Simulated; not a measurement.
CsH, space group Pm-3m, a convergence test of the k-point mesh

With the program, Python API.

Input file `csh.vasp`:
```text
CsH
1.0
   3.81840854    0.00000000    0.00000000
   0.00000000    3.81840854    0.00000000
   0.00000000    0.00000000    3.81840854
Cs H
1 1
Direct
   0.00000000    0.00000000    0.00000000
   0.50000000    0.50000000    0.50000000
```

The cells in order, each with its output:

**Cell 1**
```python
import warnings

import dft
from ase.io import read
import pandas as pd
```

**Cell 2**
```python
warnings.simplefilter('ignore', dft.DeckWarning)

atoms = read('csh.vasp', format='vasp')
system = dft.Crystal.from_ase(atoms)
```

**Cell 3**
```python
system.resolved().sites[-1]
```
Output:
```text
Site(symbol='H', position=(0.5, 0.5, 0.5), moment=None, axis=None, held=None, saved=None)
```

**Cell 4**
```python
calculation = (
    system.calculation()
    .functional(exchange='slater', correlation='lyp')
    .occupations('fixed')
    .eigensolver('davidson')
    .scf(extra_bands=8)
    .basis(47 * dft.Ry)
)

rows = []
for value in [(2, 2, 2), (3, 3, 3), (4, 4, 4), (5, 5, 5), (6, 6, 6), (7, 7, 7)]:
    report = calculation.kpoints(*value).run(threads=1).report
    rows.append((value, report['free_energy_ev'] / len(report['lattice']['sites']), report['n_iterations'], report['n_kpoints']))
```

**Cell 5**
```python
table = pd.DataFrame(rows, columns=['mesh', 'F/atom (eV)', 'iterations', 'k-points'])
table.round(5)
```
Output:
```text
        mesh  F/atom (eV)  iterations  k-points
0  (2, 2, 2)  -2726.07398           6         4
1  (3, 3, 3)  -2726.19947           6         4
2  (4, 4, 4)  -2726.19552           6        10
3  (5, 5, 5)  -2726.19733           6        10
4  (6, 6, 6)  -2726.19697           6        20
5  (7, 7, 7)  -2726.19708           6        20
```

**Cell 6**
```python
# differences from the last row
for row in rows[:-1]:
    shift = 1000 * (row[1] - rows[-1][1])
    print(f'{row[0]}: {shift:+.2f} meV/atom' + ('  (within 2 meV)' if abs(shift) < 2 else ''))
```
Output:
```text
(2, 2, 2): +123.10 meV/atom
(3, 3, 3): -2.39 meV/atom
(4, 4, 4): +1.56 meV/atom  (within 2 meV)
(5, 5, 5): -0.25 meV/atom  (within 2 meV)
(6, 6, 6): +0.11 meV/atom  (within 2 meV)
```

From 4×4×4 on it stays within 2 meV an atom of the value at 7×7×7; the first row (2×2×2) is off by 123.1 meV and the last but one by 0.11 meV. It goes up and down, since the sum over k-points isn't variational.

What to keep in mind:
- The structure comes from a database of computed cells and needn't be a stable or known phase.
- Shifts are counted from the finest mesh, which is itself no proven limit.
- Timing: 5.1 s on 1 thread of Intel(R) Xeon(R) Platinum 8488C (Sapphire Rapids), with other jobs on the host, peak memory 0.48 GiB.

(Lines on the test bed's own set-up are left out of the output.)
